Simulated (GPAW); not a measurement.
# SnS2 (Berndtite-2T) (P-3m1) in GPAW: settings compared

Aim: see how the results for SnS2 (Berndtite-2T) move with the level of theory and the settings. Levels: M06-L, TB-mBJ, LDA. Tasks: band structure, single point, equation of state.

Everything below comes from runs of GPAW 26.7.0. Logs are shortened: lines on timing, memory, paths and dates and some standing lists are left out, and cuts for length are marked. The log counts tension as positive stress, the text compression.

## (1) The crystal as given

Symmetry: P-3m1, No. 164, trigonal system. The conventional cell has a = 3.639 Å, b = 3.639 Å, c = 5.868 Å, α = 90.00°, β = 90.00°, γ = 120.00°. Sn (site symmetry -3m) has 6 S at 2.56 Å as nearest neighbours. Around S (site symmetry 3m) lie 3 Sn at 2.56 Å.

## (2) Band structure, M06-L, spin-orbit coupling, no magnetisation

Contents of run.py:

```python
import numpy as np
from ase import Atoms
from ase.dft.bandgap import bandgap
from ase.io import write
from ase.units import GPa
from gpaw import GPAW, PW
from gpaw.spinorbit import soc_eigenstates

atoms = Atoms(['Sn', 'S', 'S'],
              cell=[[3.639, 0.0, 0.0],
                    [-1.8195, 3.1514664444, 0.0],
                    [0.0, 0.0, 5.868]],
              scaled_positions=[[0.0, 0.0, 0.0],
                                [0.6666666667, 0.3333333333, 0.75],
                                [0.3333333333, 0.6666666667, 0.25]],
              pbc=True)

calc = GPAW(mode=PW(600),
            xc='M06-L',
            kpts={'size': (6, 6, 3), 'gamma': True},
            occupations={'name': 'fermi-dirac', 'width': 0.05},
            nbands=24,
            convergence={'density': 1e-05, 'energy': 1e-05},
            maxiter=150,
            txt='gpaw.txt')
atoms.calc = calc
energy = atoms.get_potential_energy()
forces = atoms.get_forces()
stress = atoms.get_stress()
calc.write('gs.gpw')
write('result.traj', atoms)
print(f'Energy: {energy:.6f} eV')
print('Forces (eV/A):')
print(forces.round(4))
print('Stress (GPa):', (stress / GPa).round(3))
print('Fermi level:', round(calc.get_fermi_level(), 4), 'eV')
print(f'Gap: {bandgap(calc)[0]:.4f} eV, direct: {bandgap(calc, direct=True)[0]:.4f} eV')

path = atoms.cell.bandpath('GMKGALHA,LM,KH', npoints=80, eps=1e-4)
bs_calc = calc.fixed_density(kpts=path, symmetry='off', nbands=38,
                             convergence={'bands': 'CBM+6.0', 'eigenstates': 1e-6}, txt='bands.txt')
bs = bs_calc.band_structure()
bs.write('bs.json')
print(f'Gap on the path: {bandgap(bs_calc)[0]:.4f} eV')

soc = soc_eigenstates(bs_calc, theta=90, phi=0, ignore_xc_potential=True)
np.savetxt('soc_bands.dat', soc.eigenvalues(), fmt='%.4f')
mesh = soc_eigenstates('gs.gpw', theta=90, phi=0, ignore_xc_potential=True)
np.savetxt('soc_mesh.dat', mesh.eigenvalues(), fmt='%.4f')
print('Fermi level with spin-orbit coupling:', round(mesh.fermi_level, 4), 'eV')
```

Potentials or basis: GPAW PAW data sets (gpaw-data 1.2.1), pw.

The run is started by

```
$ OMP_NUM_THREADS=1 python run.py
```

gpaw.txt:

```text
__  _  _
 | _ |_)|_||  |
 |__||  | ||/\| - 26.7.0

Input parameters:
  mode=PW(ecut=600.0),
  convergence={'density': 1e-05, 'energy': 1e-05},
  kpts=MonkhorstPack(size=(6, 6, 3), gamma=True),
  maxiter=150,
  nbands=24,
  occupations=Occupations(name='fermi-dirac', width=0.05),
  xc=XC(name='M06-L')

Diagonalizing LCAO Hamiltonian
Converting LCAO to pw mode

            S

         S

       Sn

Atoms  # Å, Bohr magnetons
|   | symbol |         x |        y |        z |    initial magnetic moments |
|---|--------|-----------|----------|----------|-----------------------------|
| 0 |     Sn |  0.000000 | 0.000000 | 0.000000 | ( 0.0000,  0.0000,  0.0000) |
| 1 |      S |  1.819500 | 1.050489 | 4.401000 | ( 0.0000,  0.0000,  0.0000) |
| 2 |      S | -0.000000 | 2.100978 | 1.467000 | ( 0.0000,  0.0000,  0.0000) |

Unit cell  # Å
| periodic |         x |        y |        z |  lengths |     angles |
|----------|-----------|----------|----------|----------|------------|
|      yes |  3.639000 | 0.000000 | 0.000000 | 3.639000 |  90.000000 |
|      yes | -1.819500 | 3.151466 | 0.000000 | 3.639000 |  90.000000 |
|      yes |  0.000000 | 0.000000 | 5.868000 | 5.868000 | 120.000000 |

Number of symmetries: 12
Symmetry operations  # r_c * U_cc + t_c -> r_c
|    | kind |            matrix            |
|----|------|------------------------------|
|  0 |  σ   |  1, 1, 0,  0,-1, 0,  0, 0, 1 |
|  1 |  S6  |  1, 1, 0, -1, 0, 0,  0, 0,-1 |
|  2 |  E   |  1, 0, 0,  0, 1, 0,  0, 0, 1 |
|  3 |  C2  |  1, 0, 0, -1,-1, 0,  0, 0,-1 |
|  4 |  C2  |  0, 1, 0,  1, 0, 0,  0, 0,-1 |
|  5 |  C3  |  0, 1, 0, -1,-1, 0,  0, 0, 1 |
|  6 |  S6  |  0,-1, 0,  1, 1, 0,  0, 0,-1 |
|  7 |  σ   |  0,-1, 0, -1, 0, 0,  0, 0, 1 |
|  8 |  σ   | -1, 0, 0,  1, 1, 0,  0, 0, 1 |
|  9 |  i   | -1, 0, 0,  0,-1, 0,  0, 0,-1 |
| 10 |  C3  | -1,-1, 0,  1, 0, 0,  0, 0, 1 |
| 11 |  C2  | -1,-1, 0,  0, 1, 0,  0, 0,-1 |

BZ-sampling:
  Number of BZ points: 108
  Number of IBZ points: 17

  Monkhorst-Pack size: [6, 6, 3]
  Monkhorst-Pack shift: [0.08333333333333333, 0.08333333333333333, 0.0]

K-points  # in reciprocal-cell coordinates
|     |                                coordinates |     weight |
|-----|--------------------------------------------|------------|
|   0 | (  0.00000000,   0.00000000,   0.00000000) | 0.00925926 |
|   1 | (  0.00000000,   0.00000000,   0.33333333) | 0.01851852 |
|   2 | (  0.16666667,   0.00000000,  -0.33333333) | 0.05555556 |
|   3 | (  0.16666667,   0.00000000,   0.00000000) | 0.05555556 |
|   4 | (  0.16666667,   0.00000000,   0.33333333) | 0.05555556 |
|   5 | (  0.33333333,  -0.16666667,   0.00000000) | 0.05555556 |
|   6 | (  0.33333333,  -0.16666667,   0.33333333) | 0.11111111 |
|   7 | (  0.33333333,   0.00000000,  -0.33333333) | 0.05555556 |
|   8 | (  0.33333333,   0.00000000,   0.00000000) | 0.05555556 |
|   9 | (  0.33333333,   0.00000000,   0.33333333) | 0.05555556 |
| ... |                                            |            |
|  16 | (  0.50000000,   0.50000000,   0.33333333) | 0.05555556 |

Plane wave coefficients: 2297
Cutoff: 600.0 eV

Spin-components: 1 (collinear spins)
Bands:           24
Projectors:      16
Spin-degeneracy: 2
Datatype:        complex128

Parallelization:
  kpt:    1
  domain: 1
  band:   1

Density:
  Valence electrons: 26.0
  Components: 1
  Grid points: [21 21 35]
  Charge: 0.0  # |e|

Potential:
  Grid points: [21 21 35]

species:
  Sn:
    name:    Tin
    Z:       50.0
    valence: 14
    core:    36
    charge:  0.0  # [|e|]
    compensation charges:
      type: gauss
      rc: 0.38  # [Å]
      lmax: 2
    cutoffs:
      filter: 2.23  # [Å]
      core: 2.35  # [Å]
    projectors
    | kind |    occ | energy [eV] | rcut [Å] |
    |------|--------|-------------|----------|
    |   5s |  2.000 |     -10.538 |    1.201 |
    |   5p |  2.000 |      -3.696 |    1.270 |
    |   4d | 10.000 |     -25.845 |    1.185 |
    |    s |        |      16.674 |    1.201 |
    |    p |        |      23.515 |    1.270 |
    |    d |        |       1.367 |    1.185 |

    Using partial waves for Sn as LCAO basis

  S:
    name:    Sulfur
    Z:       16.0
    valence: 6
    core:    10
    charge:  0.0  # [|e|]
    compensation charges:
      type: gauss
      rc: 0.24  # [Å]
      lmax: 2
    cutoffs:
      filter: 1.77  # [Å]
      core: 1.66  # [Å]
    projectors
    | kind |    occ | energy [eV] | rcut [Å] |
    |------|--------|-------------|----------|
    |   3s |  2.000 |     -17.254 |    0.974 |
    |   3p |  4.000 |      -7.008 |    0.979 |
    |    s |        |       9.957 |    0.974 |
    |    p |        |      20.203 |    0.979 |
    |    d |        |       0.000 |    0.900 |

    Using partial waves for S as LCAO basis

Reference energy: -189725.933102  # eV

eigensolver:
  PPCG
  Converge bands: occupied
  niter=2

density mixing:
  MSR1-Mixer
  Pratt-step length: 0.05
  Maximum mixing coefficient: 0.75
  Old densities: 10
  SVD Regularization: 0.005
  Good broyden scale: 1.0
  Trust region scale: 1.0
  Backstep threshold: 4.0
  History deletion threshold: 6.0
  Fourier metric: weight=20.0, sigma=0.015

occupation numbers:
  Fermi-Dirac:
    width: 0.0500  # eV

poisson solver:
  ecut: 4800.0  # eV

xc functional:
  name: M06-L with 2 nearest neighbor stencil

convergence criteria:
- Maximum integral of absolute [dens]ity change: 1e-05 electrons / valence electron
- Maximum [total energy] change in last 3 cyles: 1e-05 eV / valence electron
- Maximum integral of absolute [eigenst]ate change: 4e-08 eV^2 / valence electron
maximum number of iterations: 150

SCF iterations
|iter     | |      energy | eigst |  dens |
|---------|-|-------------|-------|-------|
|iter:   1| |  -96.272098 | +2.36 |       |
|iter:   2| |  -28.027848 | +1.15 | -0.50 |
|iter:   3| |  -32.070547 | -0.38 | -1.02 |
|iter:   4| |  -32.175696 | -1.73 | -1.13 |
|iter:   5| |  -32.338946 | -1.98 | -1.32 |
|iter:   6| |  -32.362328 | -2.49 | -1.53 |
|iter:   7| |  -32.467498 | -2.15 | -1.64 |
|iter:   8| |  -32.491643 | -3.37 | -1.96 |
|iter:   9| |  -32.538224 | -2.80 | -2.06 |
|iter:  10| |  -32.552425 | -3.61 | -2.34 |
|iter:  11| |  -32.566021 | -3.51 | -2.47 |
|iter:  12| |  -32.574931 | -3.43 | -2.65 |
|iter:  13| |  -32.576164 | -3.90 | -2.83 |
|iter:  14| |  -32.576185 | -5.41 | -3.35 |
|iter:  15| |  -32.576218c| -5.49 | -3.72 |
|iter:  16| |  -32.576221c| -5.81 | -4.36 |
|iter:  17| |  -32.576221c| -5.92 | -4.71 |
|iter:  18| |  -32.576212c| -6.57 | -4.96 |
|iter:  19| |  -32.576212c| -8.00c| -5.30c|

Converged in 19 steps
Energy contributions relative to reference atoms: (reference = -189725.933102)

Energy contributions:
  Kinetic:          28.234601
  Coulomb:         -23.336609
  Zero:             -0.754484
  External:          0.000000
  Xc:              -36.719719
  Entropy:          -0.000000
  Spinorbit:         0.000000
  ----------------------------
  Free energy:     -32.576212
  Extrapolated:    -32.576212

dipole moment: (-5.997045, -10.387187, -19.340842)  # |e|*Ang

Fermi level: 5.421
Eigenvalues  # (at kpt = [0.000, 0.000, 0.000])
| band index |      eig [eV] | occ [0-2] |
|------------|---------------|-----------|
|          0 |       -17.185 |     2.000 |
|        ... |               |           |
|          5 |        -9.890 |     2.000 |
|          6 |        -7.902 |     2.000 |
|          7 |        -1.053 |     2.000 |
|          8 |         3.822 |     2.000 |
|          9 |         3.823 |     2.000 |
|         10 |         4.069 |     2.000 |
[... 8 lines left out ...]
|         19 |        14.699 |     0.000 |
|         20 |        15.764 |     0.000 |
|        ... |               |           |
|         23 |        16.597 |     0.000 |

Gap: 1.838 eV
Transition (v -> c):
  (s=0, k=0, n=12, [0.00, 0.00, 0.00]) -> (s=0, k=16, n=13, [0.50, 0.50, 0.33])
Direct/indirect transitions are different
Direct gap: 2.442 eV
Transition at: (s=0, k=15, n=12, [0.50, 0.50, 0.00])

Forces  # eV/Ang
|        x |       y |        z |
|----------|---------|----------|
| -0.00000 | 0.00000 |  0.00000 |  # Sn   0
| -0.00000 | 0.00000 |  0.14493 |  # S    1
|  0.00000 | 0.00000 | -0.14493 |  # S    2

Stress tensor  # eV/Ang^3
|         x |         y |         z |
|-----------|-----------|-----------|
| -0.004353 |  0.000000 |  0.000000 |
|  0.000000 | -0.004353 | -0.000000 |
|  0.000000 | -0.000000 |  0.001703 |

# Writing to gs.gpw (mode='')
```

It took 3.8 min on 1 thread of Intel Xeon Platinum 8488C (Sapphire Rapids), shared host; peak memory 0.48 GiB.

What came out:

```yaml
Free_energy: -32.5762 eV
Pressure: 0.4 GPa
Largest_force: 0.145 eV/Å
Band_gap_on_the_k_mesh: 1.83 eV, indirect (least direct gap 2.44 eV)
Band_gap_along_the_path: 1.83 eV, indirect (least direct gap 2.39 eV)
```

Forces in eV/Å, atoms in the order of the input:
```
Sn   0.000  0.000  0.000
S    0.000  0.000  0.145
S    0.000  0.000 -0.145
```

Stress tensor (GPa, compression positive):
```
 0.70  0.00  0.00
 0.00  0.70  0.00
 0.00  0.00 -0.27
```

Levels at the corners of the path, in eV from the valence-band top:
| point | band 22 | band 23 | band 24 | band 25 | band 26 | band 27 | band 28 | band 29 | band 30 | band 31 |
| --- | --- | --- | --- | --- | --- | --- | --- | --- | --- | --- |
| Γ | -0.47 | -0.43 | -0.43 | 0.00 | 0.00 | 2.60 | 2.60 | 4.27 | 4.27 | 5.92 |
| M | -2.58 | -1.02 | -1.02 | -0.36 | -0.36 | 2.08 | 2.08 | 5.07 | 5.07 | 6.42 |
| K | -3.20 | -1.47 | -1.47 | -1.46 | -1.46 | 2.48 | 2.48 | 7.51 | 7.51 | 7.74 |
| Γ | -0.47 | -0.43 | -0.43 | 0.00 | 0.00 | 2.60 | 2.60 | 4.27 | 4.27 | 5.92 |
| A | -0.73 | -0.34 | -0.34 | -0.30 | -0.30 | 3.68 | 3.68 | 4.41 | 4.41 | 5.69 |
| L | -1.77 | -0.77 | -0.77 | -0.70 | -0.70 | 1.89 | 1.89 | 5.26 | 5.26 | 6.06 |
| H | -3.57 | -0.40 | -0.40 | -0.38 | -0.38 | 3.51 | 3.51 | 5.82 | 5.82 | 6.03 |
| A | -0.73 | -0.34 | -0.34 | -0.30 | -0.30 | 3.68 | 3.68 | 4.41 | 4.41 | 5.69 |
| L | -1.77 | -0.77 | -0.77 | -0.70 | -0.70 | 1.89 | 1.89 | 5.26 | 5.26 | 6.06 |
| M | -2.58 | -1.02 | -1.02 | -0.36 | -0.36 | 2.08 | 2.08 | 5.07 | 5.07 | 6.42 |
| K | -3.20 | -1.47 | -1.47 | -1.46 | -1.46 | 2.48 | 2.48 | 7.51 | 7.51 | 7.74 |
| H | -3.57 | -0.40 | -0.40 | -0.38 | -0.38 | 3.51 | 3.51 | 5.82 | 5.82 | 6.03 |

Caveat: spin-orbit coupling was added after a scalar SCF, so levels and gaps hold it while energy, forces, pressure and moments don't; this program's spin-orbit splittings come out too wide for heavy elements; the PAW data sets were made with another functional, which shifts forces and pressure a little.

## (3) Single point, TB-mBJ

Contents of run.py:

```python
from ase.dft.bandgap import bandgap
from ase.io import read, write
from gpaw import GPAW, PW

atoms = read('SnS2.xyz')

calc = GPAW(mode=PW(600),
            xc='TB09',
            kpts={'size': (6, 6, 3), 'gamma': True},
            occupations={'name': 'fermi-dirac', 'width': 0.05},
            nbands=24,
            convergence={'density': 1e-05, 'energy': 1e-05},
            eigensolver='cg',
            maxiter=150,
            txt='gpaw.txt')
atoms.calc = calc
energy = atoms.get_potential_energy()
calc.write('gs.gpw')
write('result.traj', atoms)
print('Fermi level:', round(calc.get_fermi_level(), 4), 'eV')
print(f'Gap: {bandgap(calc)[0]:.4f} eV, direct: {bandgap(calc, direct=True)[0]:.4f} eV')
```

Contents of SnS2.xyz:

```xyz
3
Lattice="3.6390000000 0.0000000000 0.0000000000 -1.8195000000 3.1514664444 0.0000000000 0.0000000000 0.0000000000 5.8680000000" Properties=species:S:1:pos:R:3 pbc="T T T"
Sn     0.0000000000      0.0000000000      0.0000000000
S      1.8195000002      1.0504888147      4.4010000000
S     -0.0000000002      2.1009776297      1.4670000000
```

Potentials or basis: GPAW PAW data sets for LDA (gpaw-data 1.2.1), pw.

The run is started by

```
$ OMP_NUM_THREADS=1 python run.py
```

gpaw.txt:

```text
___ ___ ___ _ _ _
 |   |   |_  | | | |
 | | | | | . | | | |
 |__ |  _|___|_____|  26.7.0
 |___|_|

Input parameters:
  convergence: {density: 1e-05,
                energy: 1e-05}
  eigensolver: cg
  kpts: {gamma: True,
         size: (6, 6, 3)}
  maxiter: 150
  mode: {ecut: 600.0,
         name: pw}
  nbands: 24
  occupations: {name: fermi-dirac,
                width: 0.05}
  xc: TB09

System changes: positions, numbers, cell, pbc, initial_charges, initial_magmoms

Initialize ...

species:
  Sn:
    name:    Tin
    Z:       50.0
    valence: 14
    core:    36
    charge:  0.0  # [|e|]
    compensation charges:
      type: gauss
      rc: 0.38  # [Å]
      lmax: 2
    cutoffs:
      filter: 2.23  # [Å]
      core: 2.35  # [Å]
    projectors
    | kind |    occ | energy [eV] | rcut [Å] |
    |------|--------|-------------|----------|
[... 144 lines left out ...]
Effective grid spacing dv^(1/3) = 0.1634

iter:   1  5650.805204
iter:   2  5650.411230   +1.54  -1.12
iter:   3  5651.545443   +0.75  -1.04
iter:   4  5651.222525   -0.15  -1.14
iter:   5  5652.122380   -1.02  -1.10
iter:   6  5652.984543   -1.41  -1.18
iter:   7  5654.347607   -1.53  -1.24
iter:   8  5656.283052   -1.22  -1.35
iter:   9  5658.954106   -1.20  -1.52
iter:  10  5659.009753   -1.77  -1.86
iter:  11  5659.909346   -2.07  -2.12
[... 8 lines left out ...]
iter:  20  5659.161167   -3.94  -3.01
iter:  21  5659.114541   -4.54  -2.92
iter:  22  5659.110957   -4.55  -3.28
iter:  23  5659.120798   -4.76  -4.00
iter:  24  5659.124262   -5.41  -3.92
iter:  25  5659.138140   -5.46  -3.86
iter:  26  5659.136705   -5.54  -3.77
iter:  27  5659.136342   -5.89  -4.06
iter:  28  5659.137577   -6.30  -4.62
iter:  29  5659.138335   -6.87  -4.59
iter:  30  5659.138938   -7.34  -5.05c
iter:  31  5659.139226   -7.98c -5.61c
iter:  32  5659.139135   -8.30c -5.53c
iter:  33  5659.139298c  -8.78c -5.88c

Converged after 33 iterations.

Dipole moment: (0.000000, 0.000000, -0.000000) |e|*Ang

Energy contributions relative to reference atoms: (reference = -189514.754698)

Kinetic:        +28.559323
Potential:      -21.753510
External:        +0.000000
XC:            +5653.649523
Entropy (-ST):   -0.000000
Local:           -1.316038
SIC:             +0.000000
--------------------------
Free energy:   +5659.139298
Extrapolated:  +5659.139298

Showing only first 2 kpts
 Kpt  Band  Eigenvalues  Occupancy
  0    11      4.29785    2.00000
  0    12      4.70880    2.00000
  0    13      7.56873    0.00000
  0    14      9.26434    0.00000

  1    11      4.39345    2.00000
  1    12      4.39346    2.00000
  1    13      8.30883    0.00000
  1    14      9.34131    0.00000

Fermi level: 5.75790

Gap: 2.170 eV
Transition (v -> c):
  (s=0, k=0, n=12, [0.00, 0.00, 0.00]) -> (s=0, k=16, n=13, [0.50, 0.50, 0.33])
Direct/indirect transitions are different
Direct gap: 2.692 eV
Transition at: (s=0, k=15, n=12, [0.50, 0.50, 0.00])
Writing to gs.gpw (mode='')
```

Wall time 60 s (1 thread of Intel Xeon Platinum 8488C (Sapphire Rapids), shared host); peak memory 0.29 GiB.

Results:

```yaml
Band_gap_on_the_k_mesh: 2.17 eV, indirect (least direct gap 2.69 eV)
```

Caveat: a model potential gives levels but no total energy; the PAW data sets were made with another functional, which shifts forces and pressure a little; spin-orbit coupling is left out, which moves the levels of the heavy elements; an odd mesh through Γ misses points on the zone boundary, where band edges often lie.

[end of part 1 of 2]
